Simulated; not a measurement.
Structure: a 9-atom cell of Ta2PdS6 started from a crystallographic database, at its r2SCAN+rVV10 minimum. Space group C2/m (No. 12), monoclinic; a = 11.884 Å, b = 3.281 Å, c = 9.985 Å, β = 115.7° in the conventional setting, 19.49 Å³ an atom. Around Ta lie 7 S at 2.48–2.60 Å; around Pd lie 4 S at 2.33–2.35 Å; around S lie 1 Pd at 2.35 Å and 2 Ta at 2.49 Å; around S lie 1 Pd at 2.33 Å and 2 Ta at 2.48 Å; around S lie 3 Ta at 2.48–2.60 Å.

```cif
data_structure
_symmetry_space_group_name_H-M 'C2/m'
_symmetry_Int_Tables_number 12
_cell_length_a 11.8840
_cell_length_b 3.2813
_cell_length_c 9.9847
_cell_angle_alpha 90.000
_cell_angle_beta 115.691
_cell_angle_gamma 90.000
_cell_volume 350.87
loop_
_atom_site_label
_atom_site_type_symbol
_atom_site_symmetry_multiplicity
_atom_site_Wyckoff_symbol
_atom_site_fract_x
_atom_site_fract_y
_atom_site_fract_z
_atom_site_occupancy
Ta1 Ta 4 i 0.31502 0.00000 0.70589 1
Pd1 Pd 2 a 0.00000 0.00000 0.00000 1
S1 S 4 i 0.01282 0.00000 0.24107 1
S2 S 4 i 0.28275 0.50000 0.87233 1
S3 S 4 i 0.83976 0.50000 0.45922 1
```

The questions ask for values computed with a plane-wave code on this geometry. No magnetic order and no zero-point or thermal motion.

(1) Is there a gap with PBE, and of what kind?

(2) What does LDA give for the gap (8×8×4 mesh)?

(3) Estimate the gap with PBE+SOC on 8×8×4.

(4) Estimate the gap with r2SCAN on 8×8×4.

(5) Estimate the gap with HSE06 on 6×6×2.

## Answers

(1) PBE gives no gap: the lowest nominally empty band dips 0.24 eV below the top of the last filled one (its bottom at D₂–A (0.10 of the way from D₂), the top at A), so the cell is a metal or semimetal at this level.

(2) With LDA the bands overlap by 0.35 eV (counted from 1, band 40 peaks at A and band 41 bottoms out at V₂): no gap.

(3) PBE+SOC gives no gap: the lowest nominally empty band dips 0.23 eV below the top of the last filled one (its bottom at D₂–A (0.10 of the way from D₂), the top at A), so the cell is a metal or semimetal at this level.

(4) With r2SCAN the bands overlap by 0.04 eV (counted from 1, band 40 peaks at A and band 41 bottoms out at D₂–A (0.10 of the way from D₂)): no gap.

(5) The HSE06 gap is indirect, 0.33 eV (A to D₂–A (0.10 of the way from D₂)), below the direct gap of 0.69 eV at Y₂–Γ (0.50 of the way from Y₂).

Only the levels marked +SOC include spin-orbit coupling.

Where an edge lies off the special points, it is a point of the mesh or the k point where a search put PBE's edge or least direct gap, reused for the other functionals, whose own edges may lie a little apart.

The meshes of the hybrids are coarse, so their gaps aren't converged to the digits shown.

Time and hardware: 7 timed runs behind this (inputs of 9 atoms) needed 10 s to 4.2 min of wall time each (median 51 s), on 4 threads of Arm Neoverse V2. For example: LDA single point, 10 s; PBE band structure, 11 s; r2SCAN single point, 22 s; r2SCAN+rVV10 relaxation, 2.9 min; HSE06 single point, 4.2 min. Launch command: `dft run input.yaml --threads 4 --pin off --max-ram 7372MiB --backend cpu --events-out ev --progress --plain --runs-dir out`. The times give a sense of scale, and aren't a controlled comparison. The hosts were shared, so the times are rough. The program was a development build.
